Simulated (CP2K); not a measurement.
NbC (Niobocarbide):

```
Nb C
1.0
     3.16013    0.00000    0.00000
     1.58007    2.73675    0.00000
     1.58007    0.91225    2.58024
Nb C
1 1
Direct
  0.00000 0.00000 0.00000
  0.50000 0.50000 0.50000
```

- Program: CP2K 2026.2
- Task: single point
- Functional: PBE
- Potentials or basis: POTENTIAL_UZH Nb GTH-PBE-q13, C GTH-PBE-q4; TZVP-MOLOPT-PBE-GTH basis
- Density cutoff: 6123 eV
- k mesh: 10 × 10 × 10
- Occupations: fermi-dirac, width 0.05 eV
- Spin: no spin polarisation

On this cell: pressure 5.8 GPa; largest force zero by symmetry; band gap on the k mesh none (metal or under the smearing width).

The same run follows on a disturbed copy (atoms moved at random, drawn with an rms of 0.05 Å):

```
Nb C
1.0
     3.16013    0.00000    0.00000
     1.58007    2.73675    0.00000
     1.58007    0.91225    2.58024
Nb C
1 1
Direct
  0.99574 0.00033 0.00776
  0.50918 0.51646 0.48787
```

Q: What changes?

A: The energy (extrapolated to zero smearing) moves by +13.2 meV/atom; pressure 6.5 GPa; largest force 0.781 eV/Å; band gap on the k mesh none (metal or under the smearing width).

Forces on the atoms (eV/Å):
```
Nb   0.422  0.299 -0.584
C   -0.422 -0.300  0.584
```

Stress tensor (GPa, compression positive):
```
 6.80  0.50 -0.71
 0.50  6.18 -0.44
-0.71 -0.44  6.47
```

Caveats: the basis of atomic orbitals isn't converged, which shifts pressures, moduli and gaps.

Time and hardware: of two timed runs behind this (PBE single point; inputs of 2 atoms), the shorter needed 1.9 min of wall time and the longer 2.7 min, on one thread of Arm Neoverse V1. Launch command: `OMP_NUM_THREADS=1 cp2k.psmp -i nbc_scf.inp -o nbc_scf.out`. The hosts were shared with other jobs.
